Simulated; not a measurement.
# NbRh (P4/mmm): further runs

Runs on NbRh. Level: LDA. Tasks: single point, equation of state.

Everything below comes from runs of the program. Logs are shortened: lines on timing, memory, paths and dates and some standing lists are left out, and cuts for length are marked.

**1. Starting point**

Symmetry: P4/mmm, No. 123, tetragonal system. The conventional cell has a = 2.842 Å, b = 2.842 Å, c = 3.809 Å, α = 90.00°, β = 90.00°, γ = 90.00°. Rh (site symmetry 4/mmm) has 8 Nb at 2.77 Å and 4 Rh at 2.84 Å as nearest neighbours. Nb (site symmetry 4/mmm) has 8 Rh at 2.77 Å and 4 Nb at 2.84 Å as nearest neighbours.

**2. Single point, LDA, 14.46 Å³/atom (volume scaled by 0.94)**

input.yaml reads:

```yaml
crystal:
  lattice:
    - [2.783983721, 0.0, 0.0]
    - [0.0, 2.783983721, 0.0]
    - [0.0, 0.0, 3.7312434881]
  atoms:
    - { symbol: Rh, position: [0.5, 0.5, 0.5] }
    - { symbol: Nb, position: [0.0, 0.0, 0.0] }
hamiltonian:
  xc: lda
  pseudopotentials: { kind: paw }
kpoints:
  mp_grid: { grid: [9, 9, 7] }
scf:
  occupations: { method: fermi_dirac, width: 0.05 }
output:
  forces: true
  stress: true
  eigenvalues: true
  write_density: true
  write_potential: true
  elf: true
  volumetric_format: npy
```

Potentials or basis: built-in PAW.

On the command line:

```console
> dft run input.yaml --threads 2 --pin off --max-ram 5632MiB --backend cpu --events-out ev --progress --plain --runs-dir out
```

Output:

```text
Warning: RAYON_NUM_THREADS=2 ignored (pool sized by the plan → 2); use --threads N
Engine: dft, x86_64-unknown-linux-gnu
Pseudopotentials: kind: paw
Pseudopotential: Rh, paw, valence charge 17, recommended cutoff 420 eV (normal), Rh.paw
Pseudopotential: Nb, paw, valence charge 13, recommended cutoff 420 eV (normal), Nb.paw
Functional definition: SPW92
  exchange = slater_x
  correlation = pw_c
Crystal: 2 atoms, lattice volume = 28.919 Å³
Basis set: ecut = 420 eV, 553 PW (Γ)
Bands: 19, of which v1, the nominal top of the filled ones, is band 15 counted from 1 (14 counted from 0)
Symmetry: 16 space group operations
Space group: P4/mmm (ITA 123), of the structure as read, at distance tolerance 3.1e-5 Å
k-points: 60 of 567
Non-local potential: Rh, projectors of the file, l = 0: 3, l = 1: 2, l = 2: 2, l = 3: 1
Non-local potential: Nb, projectors of the file, l = 0: 3, l = 1: 2, l = 2: 2, l = 3: 1
PAW form: soft (Blöchl's): semilocal exchange-correlation on the pseudo side does not see the compensation charge
PAW frozen core: Rh, regenerated for the run's functional, and the local potential with it (the file was generated under x = pbe(κ = 0.804, μ = 0.2195149727645171), c = pbe(β = 0.06672455060314922))
PAW frozen core: Nb, regenerated for the run's functional, and the local potential with it (the file was generated under x = pbe(κ = 0.804, μ = 0.2195149727645171), c = pbe(β = 0.06672455060314922))
PAW one-centre angular grid: Rh, 590 points (default); XC on 64 Gauss nodes
PAW one-centre angular grid: Nb, 590 points (default); XC on 64 Gauss nodes
Initial density: superposition of atomic densities (neutral atoms: chi_scale 0, normalization atom), corrected by the library's trained network
Initial wavefunctions: pseudopotential atomic-orbital guess
Functional: x = slater, c = lda
SCF iter   1: F=—  HF=-10722.082260 eV  |F-HF|=—  |Δ(HF+E_count)|=         —  Δρ=7.14e-3  dr2=5.58e-3  ethr=1.77e-3  ⟨swp⟩=4.6  Hψ=4694  notcnv=0
preconditioner: auto → none  [metal: Δε(μ)=0.032 eV  Ē_g=5.707 eV  σ=0.050 eV  W_gap=0.16  n_scr=6 (ndim 8)  ℏωp=25.8 eV  f_vac=0.000  D(μ)=1.40/eV (n_scr^D=14)  sad-step TF]
SCF iter   2: F=—  HF=-10722.083086 eV  |F-HF|=—  |Δ(HF+E_count)|=   8.26e-4  Δρ=4.34e-3  dr2=3.51e-3  ethr=1.86e-5  ⟨swp⟩=2.0  Hψ=1951  notcnv=0
SCF iter   3: F=—  HF=-10722.082564 eV  |F-HF|=—  |Δ(HF+E_count)|=   5.22e-4  Δρ=4.81e-4  dr2=4.59e-5  ethr=1.17e-5  ⟨swp⟩=1.4  Hψ=1181  notcnv=0
SCF iter   4: F=—  HF=-10722.082555 eV  |F-HF|=—  |Δ(HF+E_count)|=   8.91e-6  Δρ=1.81e-4  dr2=1.17e-5  ethr=1.53e-7  ⟨swp⟩=2.0  Hψ=2035  notcnv=0
iter 5 did not close the SCF: its close was put off for the readings that it lacked (scf_convergence_deferred on its scf_iter line)
SCF iter   5: F=-10722.082553 eV  HF=-10722.082553 eV  |F-HF|=1.40e-8  |Δ(HF+E_count)|=   2.07e-6  Δρ=2.54e-5  dr2=6.24e-8  ethr=3.90e-8  ⟨swp⟩=2.1  Hψ=1545  notcnv=0
SCF iter   6: F=-10722.082553 eV  HF=-10722.082553 eV  |F-HF|=1.72e-9  |Δ(HF+E_count)|=  5.60e-10  Δρ=5.37e-6  dr2=4.42e-9  ethr=2.08e-10  ⟨swp⟩=5.4  Hψ=6617  notcnv=0
SCF 1 converged in 6 iterations: F = -10722.082553 eV  dr2 = 4.42e-9
SCF converged after 6 iterations
Free energy (F): -10722.082553 eV
Harris-Foulkes:  -10722.082553 eV  (|F-HF|=1.72e-9)
Internal energy: -10722.071101 eV  (E = F + TS)
E sigma→0 (E₀):  -10722.076827 eV
Entropy (-TS):   -0.011452 eV (-5.726 meV/atom)
Fermi energy:    21.924870 eV
--- Per-component energies (eV) ---
  E_band       = -112.558580
  E_kinetic    = 976.130497
  E_local      = -2267.900813  (includes V_loc(G=0)·N_el)
  E_nonlocal   = 484.385037
  E_hartree    = 787.780178
  E_xc         = -398.249253
  E_vxc        = -494.980807  (∫ρ·V_xc dr)
  E_paw        = -6429.337173  (= ΣΔE_a)
  E_vpaw       = -385.750884  (= ΣTr[D̂ρ^β])
  E_aug_tail   = 0.000768  (compensation charges beyond the density's cutoff)
  E_ewald      = -3875.928520
  E_core_change = 1.048177  (= ΣΔE_core)
  E_smearing   = -0.011452  (= −TS)
  E_closure    = -0.000000  (closes the sum)
  Σ components = -10722.082553   (vs F -10722.082553, Δ=0.00e0)
--- Forces (eV/Å), atoms counted from 1 ---
  atom   1  Rh     0.00000000    -0.00000000    -0.00000000
  atom   2  Nb    -0.00000000     0.00000000     0.00000000
  max |Σ_I F_I| component: 1.32e-28 eV/Å
--- Stress (GPa, compression-positive) ---
        8.584411      -0.000000       0.000000
       -0.000000       8.584411      -0.000000
        0.000000      -0.000000      14.048051
  P = ⅓ Tr σ = 10.4056 GPa (104.056 kbar)
--- Band table (eV; the first three rows and the last of 60) ---
  k-point 0: bands = ["-56.5088", "-32.6732", "-24.5603", "-24.3222", "-24.3222", "-8.8179", "-8.2000", "-8.2000", "14.5634", "15.9392", "16.4300", "19.4523", "19.4523", "20.8876", "21.1923", "23.2384", "26.4746", "26.4746", "26.6889"]
  k-point 1: bands = ["-56.5087", "-32.6749", "-24.5563", "-24.3219", "-24.3219", "-8.8444", "-8.2022", "-8.2022", "14.8855", "16.1407", "16.5575", "19.5743", "19.5743", "20.6188", "21.2262", "22.8897", "25.9391", "25.9391", "25.9987"]
  k-point 2: bands = ["-56.5085", "-32.6786", "-24.5472", "-24.3210", "-24.3210", "-8.9035", "-8.2069", "-8.2069", "15.7504", "16.6726", "16.9074", "19.8948", "19.8948", "19.9718", "21.3053", "21.8907", "24.5218", "24.8815", "24.8815"]
  k-point 59: bands = ["-56.4599", "-32.3884", "-24.5694", "-24.5685", "-24.5037", "-9.2205", "-9.2201", "-8.6584", "17.4737", "17.8771", "18.2971", "18.4290", "19.9438", "20.0501", "20.8258", "22.5974", "24.9042", "27.8693", "30.8891"]
```

Run time: 1.1 s. Hardware: 2 threads of Intel Xeon Platinum 8375C at 2.90GHz (Ice Lake), shared host; peak memory 0.39 GiB.

Results:

| Property | Result |
| --- | --- |
| Free energy | -10722.0826 eV |
| Pressure | 10.4 GPa |
| Band gap on the k mesh | none (metal or under the smearing width) |

Caveat: the PAW data sets come from PBE, with cores solved anew for the run's functional, which leaves a small shift of forces and pressure.

**3. Single point, LDA, 14.77 Å³/atom (volume scaled by 0.96)**

input.yaml reads:

```yaml
crystal:
  lattice:
    - [2.8035898861, 0.0, 0.0]
    - [0.0, 2.8035898861, 0.0]
    - [0.0, 0.0, 3.7575207164]
  atoms:
    - { symbol: Rh, position: [0.5, 0.5, 0.5] }
    - { symbol: Nb, position: [0.0, 0.0, 0.0] }
hamiltonian:
  xc: lda
  pseudopotentials: { kind: paw }
kpoints:
  mp_grid: { grid: [9, 9, 7] }
scf:
  occupations: { method: fermi_dirac, width: 0.05 }
output:
  forces: true
  stress: true
  eigenvalues: true
```

Potentials or basis: built-in PAW.

On the command line:

```console
> dft run input.yaml --threads 2 --pin off --max-ram 5632MiB --backend cpu --events-out ev --progress --plain --runs-dir out
```

It took 0.8 s on 2 threads of Intel Xeon Platinum 8375C at 2.90GHz (Ice Lake), shared host; peak memory 0.38 GiB.

It converged, with:

* Free energy: -10722.1106 eV
* Pressure: 4.3 GPa
* Band gap on the k mesh: none (metal or under the smearing width)

Caveat: the PAW data sets come from PBE, with cores solved anew for the run's functional, which leaves a small shift of forces and pressure.

**4. Single point, LDA, 15.07 Å³/atom (volume scaled by 0.98)**

input.yaml: that of step 3 with these lines changed.

```diff
@@ -2,5 +2,5 @@
   lattice:
-    - [2.8035898861, 0.0, 0.0]
-    - [0.0, 2.8035898861, 0.0]
-    - [0.0, 0.0, 3.7575207164]
+    - [2.8229255998, 0.0, 0.0]
+    - [0.0, 2.8229255998, 0.0]
+    - [0.0, 0.0, 3.7834354713]
   atoms:
@@ -19 +19,5 @@
   eigenvalues: true
+  write_density: true
+  write_potential: true
+  elf: true
+  volumetric_format: npy
```

On the command line:

```console
> dft run input.yaml --threads 2 --pin off --max-ram 5632MiB --backend cpu --events-out ev --progress --plain --runs-dir out
```

It took 1.1 s on 2 threads of Intel Xeon Platinum 8375C at 2.90GHz (Ice Lake), shared host; peak memory 0.38 GiB.

Results (log left out):

- Free energy: -10722.1165 eV
- Pressure: -1.1 GPa
- Band gap on the k mesh: none (metal or under the smearing width)

Caveat: the PAW data sets come from PBE, with cores solved anew for the run's functional, which leaves a small shift of forces and pressure.

**5. Single point, LDA, 15.38 Å³/atom**

input.yaml: that of step 4 with these lines changed.

```diff
@@ -2,5 +2,5 @@
   lattice:
-    - [2.8229255998, 0.0, 0.0]
-    - [0.0, 2.8229255998, 0.0]
-    - [0.0, 0.0, 3.7834354713]
+    - [2.842, 0.0, 0.0]
+    - [0.0, 2.842, 0.0]
+    - [0.0, 0.0, 3.809]
   atoms:
```

On the command line:

```console
> dft run input.yaml --threads 2 --pin off --max-ram 5632MiB --backend cpu --events-out ev --progress --plain --runs-dir out
```

Wall time 1.1 s (2 threads of Intel Xeon Platinum 8375C at 2.90GHz (Ice Lake), shared host); peak memory 0.39 GiB.

Results (log left out):

```
Free energy            : -10722.1026 eV
Pressure               : -6.0 GPa
Band gap on the k mesh : none (metal or under the smearing width)
```

Caveat: the PAW data sets come from PBE, with cores solved anew for the run's functional, which leaves a small shift of forces and pressure.

**6. Single point, LDA, 15.69 Å³/atom (volume scaled by 1.02)**

input.yaml: that of step 5 with these lines changed.

```diff
@@ -2,5 +2,5 @@
   lattice:
-    - [2.842, 0.0, 0.0]
-    - [0.0, 2.842, 0.0]
-    - [0.0, 0.0, 3.809]
+    - [2.8608217406, 0.0, 0.0]
+    - [0.0, 2.8608217406, 0.0]
+    - [0.0, 0.0, 3.8342259007]
   atoms:
@@ -19,5 +19 @@
   eigenvalues: true
-  write_density: true
-  write_potential: true
-  elf: true
-  volumetric_format: npy
```

Potentials or basis: built-in PAW.

On the command line:

```console
> dft run input.yaml --threads 2 --pin off --max-ram 5632MiB --backend cpu --events-out ev --progress --plain --runs-dir out
```

Run time: 0.88 s. Hardware: 2 threads of Intel Xeon Platinum 8375C at 2.90GHz (Ice Lake), shared host; peak memory 0.39 GiB.

Results (log left out):

| Item | Value |
| --- | --- |
| Free energy | -10722.0710 eV |
| Pressure | -10.4 GPa |
| Band gap on the k mesh | none (metal or under the smearing width) |

Caveat: the PAW data sets come from PBE, with cores solved anew for the run's functional, which leaves a small shift of forces and pressure.

**7. Single point, LDA, 16.00 Å³/atom (volume scaled by 1.04)**

input.yaml: that of step 6 with these lines changed.

```diff
@@ -2,5 +2,5 @@
   lattice:
-    - [2.8608217406, 0.0, 0.0]
-    - [0.0, 2.8608217406, 0.0]
-    - [0.0, 0.0, 3.8342259007]
+    - [2.8793990257, 0.0, 0.0]
+    - [0.0, 2.8793990257, 0.0]
+    - [0.0, 0.0, 3.8591241692]
   atoms:
```

On the command line:

```console
> dft run input.yaml --threads 2 --pin off --max-ram 5632MiB --backend cpu --events-out ev --progress --plain --runs-dir out
```

Wall time 0.98 s (2 threads of Intel Xeon Platinum 8375C at 2.90GHz (Ice Lake), shared host); peak memory 0.38 GiB.

It converged, with:

```
Free energy            : -10722.0235 eV
Pressure               : -14.3 GPa
Band gap on the k mesh : none (metal or under the smearing width)
```

Caveat: the PAW data sets come from PBE, with cores solved anew for the run's functional, which leaves a small shift of forces and pressure.

**8. Single point, LDA, 16.31 Å³/atom (volume scaled by 1.06)**

input.yaml: that of step 7 with these lines changed.

```diff
@@ -2,5 +2,5 @@
   lattice:
-    - [2.8793990257, 0.0, 0.0]
-    - [0.0, 2.8793990257, 0.0]
-    - [0.0, 0.0, 3.8591241692]
+    - [2.8977396413, 0.0, 0.0]
+    - [0.0, 2.8977396413, 0.0]
+    - [0.0, 0.0, 3.8837052406]
   atoms:
```

On the command line:

```console
> dft run input.yaml --threads 2 --pin off --max-ram 5632MiB --backend cpu --events-out ev --progress --plain --runs-dir out
```

Wall time 0.92 s (2 threads of Intel Xeon Platinum 8375C at 2.90GHz (Ice Lake), shared host); peak memory 0.38 GiB.

Results (log left out):

```
Free energy            : -10721.9618 eV
Pressure               : -17.8 GPa
Band gap on the k mesh : none (metal or under the smearing width)
```

Caveat: the PAW data sets come from PBE, with cores solved anew for the run's functional, which leaves a small shift of forces and pressure.

**9. Equation of state, LDA**

Potentials or basis: built-in PAW.

No new run: the results of the series are fitted here.

Results:

* Equilibrium volume: 15.01 Å³/atom
* Bulk modulus at fixed shape and positions: 258 GPa
* Pressure derivative of the bulk modulus: 4.4

Energy against volume, from the lowest point:
| volume (Å³/atom) | energy (meV/atom) |
| --- | --- |
| 14.460 | 16.98 |
| 14.767 | 2.95 |
| 15.075 | 0.00 |
| 15.383 | 6.95 |
| 15.690 | 22.77 |
| 15.998 | 46.52 |
| 16.306 | 77.35 |

Caveat: the cell was scaled at fixed shape and fractional positions, which overstates the stiffness of a crystal with free parameters, most of all of layers and chains.
